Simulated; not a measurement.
# GdCoC2 (Amm2): total moment held at 0 μB

Method: DFT, PBEsol, PAW with the program's default frozen-core files, scalar-relativistic.

Command: `dft run input.yaml --threads 2 --pin off --max-ram 6144MiB --backend cpu --events-out ev --progress --plain --runs-dir out`

```yaml
crystal:
  lattice:
    - [3.64299258, 0.0, 0.0]
    - [0.0, 2.241891455, 3.00195004]
    - [0.0, -2.241891455, 3.00195004]
  atoms:
    - { symbol: Gd, position: [0.0, 0.00388472, 0.00388472] }
    - { symbol: Co, position: [0.5, 0.38828412, 0.38828412] }
    - { symbol: C, position: [0.5, 0.84968538, 0.54313322] }
    - { symbol: C, position: [0.5, 0.54313322, 0.84968538] }
magnetization:
  spin_polarized: true
  initial_magnetization: 0.0
  spin_locking: { lock_magnetization: hard }
kpoints:
  mp_grid: { grid: [8, 8, 8] }
scf:
  occupations: { method: fermi_dirac, width: 0.05 }
hamiltonian:
  xc: pbesol
  pseudopotentials: { kind: paw }
output:
  forces: true
  stress: true
  eigenvalues: true
```

Log:

```
Warning: output.stress: scf.convergence.dr2_threshold = 1e-7 eV (the SCF's general default) is looser than the 4e-10 eV advised for a printed stress (1e-10 eV for each atom of the cell: 4). What an SCF threshold leaves in a stress goes as its square root, and in the free energy as the threshold itself, and one threshold admits the most on a small cell: of the crystals measured, under no hybrid fun …
band count auto-derived: 28, from the close of a first SCF at 26 (N_el = 43.0; filled up to band 22; 26 by the electrons, moments and atoms)
Engine: dft
Pseudopotentials: kind: paw
Pseudopotential: Gd, paw, valence charge 18, recommended cutoff 420 eV (normal), Gd.paw
Pseudopotential: Co, paw, valence charge 17, recommended cutoff 420 eV (normal), Co.paw
Pseudopotential: C, paw, valence charge 4, recommended cutoff 420 eV (normal), C.paw
Functional definition: PBEsol
  exchange = pbesol_x
  correlation = pbesol_c
Crystal: 4 atoms, lattice volume = 49.035 Å³
Basis set: ecut = 420 eV, 977 PW (Γ), exchange–correlation on 50×54×54 points (8 copies of the dense FFT grid, shifted against one another)
Bands: 26, of which v1, the nominal top of the filled ones, is band 22 counted from 1 (21 counted from 0)
Symmetry: 4 space group operations
Space group: Amm2 (ITA 38), of the structure as read, at distance tolerance 3.7e-5 Å
k-points: 105 of 512 (time reversal used)
Non-local potential: Gd, projectors of the file, l = 0: 3, l = 1: 2, l = 2: 2, l = 3: 3
Non-local potential: Co, projectors of the file, l = 0: 3, l = 1: 2, l = 2: 3, l = 3: 1
Non-local potential: C, projectors of the file, l = 0: 2, l = 1: 2, l = 2: 1
PAW form: soft (Blöchl's): semilocal exchange-correlation on the pseudo side does not see the compensation charge
PAW frozen core: Gd, regenerated for the run's functional, and the local potential with it (the file was generated under x = pbe(κ = 0.804, μ = 0.2195149727645171), c = pbe(β = 0.06672455060314922))
PAW frozen core: Co, regenerated for the run's functional, and the local potential with it (the file was generated under x = pbe(κ = 0.804, μ = 0.2195149727645171), c = pbe(β = 0.06672455060314922))
PAW frozen core: C, regenerated for the run's functional, and the local potential with it (the file was generated under x = pbe(κ = 0.804, μ = 0.2195149727645171), c = pbe(β = 0.06672455060314922))
PAW one-centre angular grid: Gd, 590 points (default); XC on 64 Gauss nodes
PAW one-centre angular grid: Co, 590 points (default); XC on 64 Gauss nodes
PAW one-centre angular grid: C, 110 points (default); XC on 64 Gauss nodes
Initial density: superposition of atomic densities (chi_scale 0.1, normalization cell, long waves kept (reshape's long-wave potential 0.00 eV rms))
Initial wavefunctions: pseudopotential atomic-orbital guess
Functional: x = pbesol(κ = 0.804, μ = 0.12345679012345678), c = pbesol(β = 0.046)
SCF iter   1: F=—  HF=-14812.537434 eV  |F-HF|=—  |Δ(HF+E_count)|=         —  Δρ=4.00e-1 (↑4.00e-1 ↓4.00e-1)  dr2=3.22e2  dr2_m=0.00e0  M=0.000 μB ∫|m|=0.000 μB  β_m=0.30  ethr=3.10e-3  ⟨swp⟩=5.3  Hψ=9981  notcnv=0
preconditioner: auto → Kerker (q_TF=auto, 2.669 Å⁻¹)  [metal: Δε(μ)=0.001 eV  Ē_g=6.850 eV  σ=0.050 eV  W_gap=0.00  n_scr=16 (ndim 8)  ℏωp=30.5 eV  f_vac=0.000  D(μ)=15.11/eV (n_scr^D=346)]
[...]
SCF 1, on 26 bands, converged in 34 iterations: F = -14808.496869 eV; the run's SCF on all bands comes behind
  greatest PAW one-centre occupation: 1.000 electrons in one spin orbital (limit 2), on the Co atom at site 1 (counted from 0), in its partial waves of l = 1
The result of the SCF on 26 bands, without a stress, told ahead of the SCF on all bands, whose result is the run's:
SCF converged after 34 iterations
Stability checked in part: among states of this total moment the steps that led to this state did not find it unstable. No probe was made; neither looks for a lower state of another moment (fixed_total_moment; see scf.lower_state_search)
Magnetization: 0.0000 μB (21.5000 up, 21.5000 down)
Absolute magnetization: 0.0000 μB (∫|ρ↑−ρ↓|)
Spin contamination: 0.0000 ħ² per cell (⟨S²⟩ above its minimum at these occupations)
Per-site moments (μB) at R_I (Å): [(0.0, 1.0968807837779309), (0.0, 0.7981621290707921), (0.0, 0.5669867511130293), (0.0, 0.5669867511130293)]
Free energy (F): -14808.496869 eV
Harris-Foulkes:  -14808.496869 eV  (|F-HF|=7.97e-9)
Internal energy: -14808.175843 eV  (E = F + TS)
E sigma→0 (E₀):  -14808.336356 eV
Entropy (-TS):   -0.321026 eV (-80.257 meV/atom)
Fermi energy:    14.846728 (↑ 14.846728, ↓ 14.846728) eV
--- Per-component energies (eV) ---
  E_band       = -192.559371
  E_kinetic    = 1036.999203
  E_local      = -5474.656505  (includes V_loc(G=0)·N_el)
  E_nonlocal   = 813.379216
  E_hartree    = 2307.745648
  E_xc         = -484.526325
  E_vxc        = -575.390427  (∫ρ·V_xc dr)
  E_paw        = -8020.866110  (= ΣΔE_a)
  E_vpaw       = -608.381185  (= ΣTr[D̂ρ^β])
  E_aug_tail   = 0.000077  (compensation charges beyond the density's cutoff)
  E_ewald      = -4987.142836
  E_core_change = 0.891791  (= ΣΔE_core)
  E_smearing   = -0.321026  (= −TS)
  E_closure    = -0.000000  (closes the sum)
  Σ components = -14808.496869   (vs F -14808.496869, Δ=0.00e0)
--- Forces (eV/Å), atoms counted from 1 ---
  atom   1  Gd     0.00000000     0.00000000    -0.12695643
  atom   2  Co     0.00000000     0.00000000    -0.18099005
  atom   3  C      0.00000000     0.38111856     0.15398672
  atom   4  C      0.00000000    -0.38111856     0.15398672
  max |Σ_I F_I| component: 2.70e-5 eV/Å
[...]
  point 4 (+, 2.6e-2 eV away): F - F(close) = -1.618e-3 eV
  point 5 (+, 1.0e-1 eV away): F - F(close) = -4.737e-3 eV
  point 6 (+, 4.1e-1 eV away): F - F(close) = -1.043e-2 eV
  point 7 (+, 1.6e0 eV away): F - F(close) = -6.865e-2 eV
  point 8 (+, 6.6e0 eV away): F - F(close) = -3.507e-2 eV
  point 9 (-, 1.0e-1 eV away): F - F(close) = -3.988e-3 eV
  point 10 (-, 4.1e-1 eV away): F - F(close) = +2.751e-2 eV
[...]
SCF 4 converged in 20 iterations: F = -14810.118839 eV  dr2 = 3.52e-8
  greatest PAW one-centre occupation: 1.001 electrons in one spin orbital (limit 2), on the Co atom at site 1 (counted from 0), in its partial waves of l = 1
The result is that of the SCF that stage 3 started: 1.6 eV lower in free energy than the state whose close was followed first; search 2, along the negative reading of a close, found none of its 4 points lower; 30 iterations were spent on what was left
Symmetry: 2 space group operations
k-points: 170 of 512 (time reversal used)
Initial density: read from a saved state, or passed on in memory by an earlier SCF of this step, an earlier step, the calling program or the single point that the run made first
Initial wavefunctions: those read from a saved state, or passed on in memory by an earlier step or the calling program
[...]
SCF 5 converged in 10 iterations: F = -14810.212331 eV  dr2 = 2.77e-8
[...]
SCF 6 converged in 2 iterations: F = -14810.212331 eV  dr2 = 8.77e-8
Symmetry: 1 space group operations
k-points: 260 of 512 (time reversal used)
[...]
an SCF along what the orbitals of the run's state read of its open shells (or to have them read: on a GPU, or by another smearing), with 3 of the crystal's symmetry operations given up (260 k-points in place of 105), reached no lower state that the run goes on to. This is no proof of a minimum
k-points: 150 of 512 (time reversal used)
[...]
SCF iter   2: F=—  HF=-14810.119625 eV  |F-HF|=—  |Δ(HF+E_count)|=   7.86e-4  Δρ=4.94e-4 (↑4.94e-4 ↓3.79e-4)  dr2=2.39e-4  dr2_m=1.64e-5  M=0.000 μB ∫|m|=1.847 μB  ethr=2.33e-6  ⟨swp⟩=1.0  Hψ=41346  notcnv=0
SCF iter   3: F=—  HF=-14810.168950 eV  |F-HF|=—  |Δ(HF+E_count)|=   4.93e-2  Δρ=1.00e-3 (↑7.40e-4 ↓1.00e-3)  dr2=2.79e-4  dr2_m=2.85e-4  M=-0.000 μB ∫|m|=1.593 μB  ethr=7.81e-7  ⟨swp⟩=1.7  Hψ=33856  notcnv=0
SCF iter   4: F=—  HF=-14810.169199 eV  |F-HF|=—  |Δ(HF+E_count)|=   2.50e-4  Δρ=1.36e-4 (↑7.64e-5 ↓1.36e-4)  dr2=2.20e-5  dr2_m=5.13e-7  M=-0.000 μB ∫|m|=1.593 μB  ethr=1.93e-6  ⟨swp⟩=1.0  Hψ=19264  notcnv=0
SCF converged after 2 iterations
Stability not told: the SCF's own minimisation came to no verdict on its close; the lowest value that the minimisation read is 7.2e-3 (residual 4.9e-3): no lower mode is shown, and none is ruled out
Magnetization: -0.0000 μB (21.5000 up, 21.5000 down)
Absolute magnetization: 3.4697 μB (∫|ρ↑−ρ↓|, with the PAW one-centre terms)
Spin contamination: 3.4181 ħ² per cell (⟨S²⟩ above its minimum at these occupations)
Per-site moments (μB) at R_I (Å): [(0.692316534573372, 1.0968807837779309), (-0.5220906278447554, 0.7981621290707921), (-0.017106645526744263, 0.5669867511130293), (-0.010029640206248499, 0.5669867511130293)]
Free energy (F): -14810.212331 eV
Harris-Foulkes:  -14810.212331 eV  (|F-HF|=9.09e-8)
Internal energy: -14810.170726 eV  (E = F + TS)
E sigma→0 (E₀):  -14810.191529 eV
Entropy (-TS):   -0.041604 eV (-10.401 meV/atom)
Fermi energy:    15.068410 (↑ 14.788421, ↓ 15.348399) eV
--- Per-component energies (eV) ---
  E_band       = -197.764660
  E_kinetic    = 1037.092627
  E_local      = -5469.990768  (includes V_loc(G=0)·N_el)
  E_nonlocal   = 810.731340
  E_hartree    = 2303.961320
  E_xc         = -485.108690
  E_vxc        = -576.117869  (∫ρ·V_xc dr)
  E_paw        = -8020.605586  (= ΣΔE_a)
  E_vpaw       = -607.393944  (= ΣTr[D̂ρ^β])
  E_aug_tail   = 0.000077  (compensation charges beyond the density's cutoff)
  E_ewald      = -4987.142836
  E_core_change = 0.891791  (= ΣΔE_core)
  E_smearing   = -0.041604  (= −TS)
  E_closure    = -0.000000  (closes the sum)
  Σ components = -14810.212331   (vs F -14810.212331, Δ=0.00e0)
--- Forces (eV/Å), atoms counted from 1 ---
  atom   1  Gd     0.00000000    -0.00400534    -0.20570595
  atom   2  Co     0.00000000     0.07177692    -0.21835844
  atom   3  C      0.00000000     0.28517990     0.24030409
  atom   4  C      0.00000000    -0.35292760     0.18381631
  max |Σ_I F_I| component: 5.60e-5 eV/Å
--- Stress (GPa, compression-positive) ---
       -2.539013       0.000000       0.000000
        0.000000      -2.884750      -0.280317
        0.000000      -0.280480      -6.850562
  P = ⅓ Tr σ = -4.0914 GPa (-40.914 kbar)
--- Band table (eV; the first three rows and the last of 340) ---
  [... 4 further k-point lines left out ...]
```

Site moments (μB): Gd1 0.69, Co2 -0.52, C3 -0.02, C4 -0.01. Cell moment 0.00 μB.

The PAW files were made with PBE; the program remakes their cores once for the run's functional and then keeps them frozen. Without U a semilocal functional puts the f levels too near the Fermi level, which can change moments and the order of magnetic states; site and cell moments are spin moments. Spin–orbit coupling is left out although heavy atoms are present. In at least one run the program's final test of stability wasn't made or came to no verdict. With open f shells a run can end in a state that isn't the lowest. These are results for the start and cell typed. The real compound can order otherwise, in a larger cell, or not at all, since semilocal functionals without spin fluctuations often overstate magnetism; near a collapse of the moment, mesh and smearing move it by tens of per cent.

It took 17 min on 2 threads of Arm Neoverse V1, with other jobs on the host, peak memory 2.2 GiB.
